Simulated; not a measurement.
Input and command of a plane-wave DFT calculation:

```yaml
crystal:
  lattice:
    - [0.1720720999, 2.6473542551, 4.5885893296]
    - [2.6040808321, 0.0, 4.6797896571]
    - [2.4320087322, 2.6473542551, 0.0912003275]
  atoms:
    - { symbol: Si, position: [0.7297169282, 0.2702830718, 0.7297169282] }
    - { symbol: Si, position: [0.2702830718, 0.7297169282, 0.2702830718] }
    - { symbol: Si, position: [0.7744251954, 0.7744251954, 0.2255748046] }
    - { symbol: Si, position: [0.2255748046, 0.2255748046, 0.7744251954] }
basis:
  ecutwfc: 420
kpoints:
  mp_grid: { grid: [14, 14, 14] }
hamiltonian:
  xc: lda
scf:
  occupations: { method: gaussian, width: 0.15 }
output:
  forces: true
  stress: true
  eigenvalues: true
```

```bash
dft run input.yaml --threads 1 --pin off --max-ram 2560MiB --backend cpu --events-out ev --progress --plain --runs-dir out
```

Processor: Intel(R) Xeon(R) Platinum 8259CL CPU @ 2.50GHz (Skylake/Cascade Lake), 1 thread, on a host shared with other jobs.

Task: How long does it run, and how much memory does it take?

Result: About 48 s on 1 thread of Intel(R) Xeon(R) Platinum 8259CL CPU @ 2.50GHz (Skylake/Cascade Lake), on a shared host, peak memory 0.77 GiB. It solves 12 bands at 744 k points (the mesh reduced by the symmetry that the task leaves, which can be less than the crystal's) with about 1127 plane waves, in 6 SCF iterations.
